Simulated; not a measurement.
Rigid (001) slab of C, space group R-3m (No. 166):

```
C
1.0
     4.93010    0.00000    0.00000
    -2.46505    4.26959    0.00000
     0.00000    0.00000   23.69871
C
24
Direct
  0.83333 0.66667 0.35867
  0.83333 0.16667 0.35867
  0.33333 0.66667 0.35867
  0.33333 0.16667 0.35867
  0.66667 0.33333 0.35874
  0.66667 0.83333 0.35874
  0.16667 0.33333 0.35874
  0.16667 0.83333 0.35874
  0.16667 0.83333 0.49997
  0.16667 0.33333 0.49997
  0.66667 0.83333 0.49997
  0.66667 0.33333 0.49997
  0.00000 0.50000 0.50003
  0.00000 0.00000 0.50003
  0.50000 0.50000 0.50003
  0.50000 0.00000 0.50003
  0.50000 0.00000 0.64126
  0.50000 0.50000 0.64126
  0.00000 0.00000 0.64126
  0.00000 0.50000 0.64126
  0.33333 0.66667 0.64133
  0.33333 0.16667 0.64133
  0.83333 0.66667 0.64133
  0.83333 0.16667 0.64133
```

Method: DFT PBE+D3(BJ), scalar-relativistic, plane waves, PAW. Plane waves to 420 eV, a k mesh through Γ of 6×6×1 on the computed 25-atom cell and Gaussian smearing (0.05 eV); collinear spin. The cell repeats along c with a dipole correction in the vacuum.

An adatom of Ni is held over the places (i/4, j/4) of the 1×1 surface cell, counted from the highest atom (C), and only its height relaxes; one adatom per 21.0 Å². This grid misses the threefold hollows of the hexagonal cell, which often bind best.

Q: What is the energy landscape, counted from the lowest point of this grid?

A: Energies in eV:

| i | j=0 | j=1 | j=2 | j=3 |
| --- | --- | --- | --- | --- |
| 0 | 0.14 | 0.04 | 0.03 | 0.04 |
| 1 | 0.04 | 0.04 | 0.07 | 0.07 |
| 2 | 0.03 | 0.00 | 0.03 | 0.07 |
| 3 | 0.04 | 0.00 | 0.00 | 0.04 |

Heights over the highest slab atom in Å:

| i | j=0 | j=1 | j=2 | j=3 |
| --- | --- | --- | --- | --- |
| 0 | 1.87 | 1.81 | 1.77 | 1.81 |
| 1 | 1.81 | 1.81 | 1.85 | 1.85 |
| 2 | 1.77 | 1.67 | 1.77 | 1.85 |
| 3 | 1.81 | 1.67 | 1.67 | 1.81 |

An atom lies near a switch of its D3 coefficient C6 between reference coordination numbers, so the dispersion energy changes steeply there and can make or shift the minimum.

Wall time of the runs, where recorded: PBE+D3(BJ) cell relaxation (2 atoms), 23 s on one thread; PBE+D3(BJ) relaxation (6 runs, 24 to 25 atoms), 42 s to 7.2 min each on 4 threads. They ran on various AMD EPYC, Arm Neoverse and Intel Xeon processors. Launch command of the longest: `dft run input.yaml --threads 4 --pin off --max-ram 10240MiB --backend cpu --events-out ev --progress --plain --runs-dir out`. The times give a sense of scale, and aren't a controlled comparison. The hosts were shared with other jobs. The program was a development build.
